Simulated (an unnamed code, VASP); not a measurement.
## TiS in VASP and in the unnamed code

File INCAR:

```
SYSTEM = TiS
PREC = Accurate ; ENCUT = 520
EDIFF = 1E-7 ; ISMEAR = 0
SIGMA = 0.1 ; LREAL = .FALSE.
LASPH = .TRUE. ; NELM = 150
ALGO = Normal ; ISIF = 2
LWAVE = .FALSE. ; LCHARG = .FALSE.
ISPIN = 2 ; MAGMOM = 1 0
LORBIT = 11 ; LMAXMIX = 4
GGA = PE ; NBANDS = 20
```

KPOINTS

```
regular mesh
0
G
  6 6 6
  0 0 0
```

POSCAR

```
TiS
1.0
    3.2671707815      0.0000000000      0.0000000000
   -1.6335853908      2.8294528953      0.0000000000
    0.0000000000      0.0000000000      3.2170621100
Ti S
1 1
Direct
    0.6666666700      0.3333333300      0.0000000000
    0.0000000000      0.0000000000      0.5000000000
```

Input for the unnamed code:

```yaml
crystal:
  lattice:
    - [3.2671707815, 0.0, 0.0]
    - [-1.6335853908, 2.8294528953, 0.0]
    - [0.0, 0.0, 3.21706211]
  atoms:
    - { symbol: Ti, position: [0.66666667, 0.33333333, 0.0], spin: 1.0 }
    - { symbol: S, position: [0.0, 0.0, 0.5] }
basis:
  ecutwfc: 420
kpoints:
  mp_grid: { grid: [6, 6, 6] }
hamiltonian:
  xc: pbe
scf:
  occupations: { method: gaussian, width: 0.1 }
  lower_state_search: "off"
output:
  forces: true
  stress: true
  eigenvalues: true
  populations: true
magnetization:
  spin_polarized: true
```

The cell comes from a database or a generator and needn't be the stable form of this composition.

Alike in both runs: task single point; functional PBE; k mesh 6 × 6 × 6; occupations gaussian, width 0.1 eV; collinear spin.

|  | VASP | unnamed code |
| --- | --- | --- |
| version | VASP 6.6.1 | unnamed code |
| potentials or method | VASP PAW PBE potentials, release 64 (Ti_sv, S) | scalar-relativistic, plane waves, PAW |
| plane-wave cutoff (eV) | 520 | 420 |
| valence electrons in the cell | 18 | 18 |

VASP gave:

```
gap on the k mesh at the Fermi level (eV) : none
pressure (GPa)                            : 0.2
net moment per atom (μB)                  : 0.00
```

Question: Which values does the unnamed code return?

Answer: gap on the k mesh at the Fermi level (eV): none; pressure (GPa): 0.1; net moment per atom (μB): 0.00.

A gap of «none» marks a metal or a gap that the smearing closes. With one functional, cell and mesh, what is left measures potentials, basis and numerics. The unnamed code warned: «seeded_moment_not_kept».

Caveats: the k mesh is coarse (spacing up to 0.37 Å⁻¹), so the values aren't converged.

Time and hardware:

|  | VASP | unnamed code |
| --- | --- | --- |
| wall time | not given | 5.1 s |
| run on | 1 core | 1 thread |
| processor | Intel Xeon Platinum 8559C (Emerald Rapids) | Arm Neoverse V1 |
| launch command | `mpirun -np 1 vasp_std > vasp.out` | `dft run input.yaml --threads 1 --pin off --max-ram 2560MiB --backend cpu --events-out ev --progress --plain --runs-dir out` |

Each run was timed once on a shared host, so it is rough. A time includes anything else that the run computed. The unnamed code was a development build.
